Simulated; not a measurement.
**AlGaN2: properties at the relaxed cell**

One table from this session's results is given with a row withheld; the runs are named, their logs left out.

Program: an electronic-structure code. Level of theory: DFT LDA, scalar-relativistic, plane waves, PAW. These are calculated values, not measurements.

1 further run of the same task is left out (set aside as unsound or not needed).

## The starting structure

Symmetry: P3m1, No. 156, trigonal system. Conventional cell: a = 3.119 Å, b = 3.119 Å, c = 5.052 Å, α = 90.00°, β = 90.00°, γ = 120.00°. Al (site symmetry 3m) has 4 N at 1.88 to 1.89 Å as nearest neighbours. Ga (site symmetry 3m) is surrounded by 4 N at 1.92 to 1.94 Å. N (site symmetry 3m) is surrounded by 3 Al at 1.89 Å and 1 Ga at 1.94 Å. N (site symmetry 3m) has 1 Al at 1.88 Å and 3 Ga at 1.92 Å as nearest neighbours.

Structure file:

```xyz
4
Lattice="3.1194 0.0000 0.0000 -1.5597 2.7015 0.0000 0.0000 0.0000 5.0521" Properties=species:S:1:pos:R:3 pbc="T T T"
Al    0.0000    0.0000    5.0496
Ga    1.5597    0.9005    2.5119
N     1.5597    0.9005    0.5701
N     0.0000    0.0000    3.1668
```

It goes back to an entry of the Materials Project, which need not be the stable form.

It is the result of an earlier relaxation at this level (volume 10.64 Å³/atom; gap on the mesh: 3.09 eV).

Set-up of the first run:

The input, input.yaml:

```yaml
crystal:
  lattice:
    - [3.0878907902, 0.0, 0.0]
    - [-1.5439453951, 2.6741918684, 0.0]
    - [0.0, 0.0, 5.0010579304]
  atoms:
    - { symbol: Al, position: [0.0, 0.0, 0.9995151838] }
    - { symbol: Ga, position: [0.6666666667, 0.3333333333, 0.4972036934] }
    - { symbol: "N", position: [0.6666666667, 0.3333333333, 0.112842996] }
    - { symbol: "N", position: [0.0, 0.0, 0.6268381368] }
basis:
  ecutwfc: 420
kpoints:
  mp_grid: { grid: [12, 12, 6] }
hamiltonian:
  xc: lda
scf:
  occupations: { method: gaussian, width: 0.02 }
output:
  forces: true
  stress: true
  eigenvalues: true
relax:
  adjacent_minimum: "off"
  f_tol: 0.01
  max_steps: 30
  cell: { stress_tol: 0.1, fix: [volume] }
```

Started as:

```bash
dft run input.yaml --threads 1 --pin off --max-ram 2560MiB --backend cpu --events-out ev --progress --plain --runs-dir out
```

Steps of the session up to this table: Volume × 0.97; Point at V/V0 = 1.03; Point at V/V0 = 0.94; Volume × 1.06; Point at V/V0 = 0.91; Point at V/V0 = 1.10; The cell scaled to 0.88 of its volume.

One of the session's tables, all rows but one given; the rest of the session is left out.

It belongs to the step «Energy against volume». 

```
volume (Å³/atom)  energy above the lowest point (meV/atom)  pressure (GPa)  gap on the mesh (eV)
           9.366                                     123.0           34.36                  4.04
           9.686                                      65.4           23.69                  3.79
          10.005                                      27.5           14.55                  3.55
          10.324                                         ?               ?                     ?
          10.644                                       0.0            0.00                  3.09
          10.963                                       5.9           -5.76                  2.87
          11.282                                      22.4          -10.70                  2.66
          11.708                                      58.4          -16.20                  2.39
```

Estimate the missing values for volume (Å³/atom) = 10.324.

Worked estimate for «energy above the lowest point (meV/atom)». A straight line through the neighbours (10.005, 27.5) and (10.644, 0.0) gives 27.5 + (0.0 − 27.5) × (10.324 − 10.005) / (10.644 − 10.005) = 13.8; a parabola fitted to 4 rows on both sides gives 6.5.

**Answer.** energy above the lowest point (meV/atom): 6.5; pressure (GPa): 6.72; gap on the mesh (eV): 3.31. In «energy above the lowest point (meV/atom)» the line misses by +7.3 and the parabola by 0.0.

Wall times with 4 atoms in the input, where recorded: LDA cell relaxation, 27 s on one thread of Intel Xeon 6975P-C (Granite Rapids); LDA fixed-volume relaxation (7 runs), 46 to 65 s each on one thread of AMD EPYC (Zen 3). Each time covers all that its run computed. The hosts were shared with other jobs. The program was a development build.
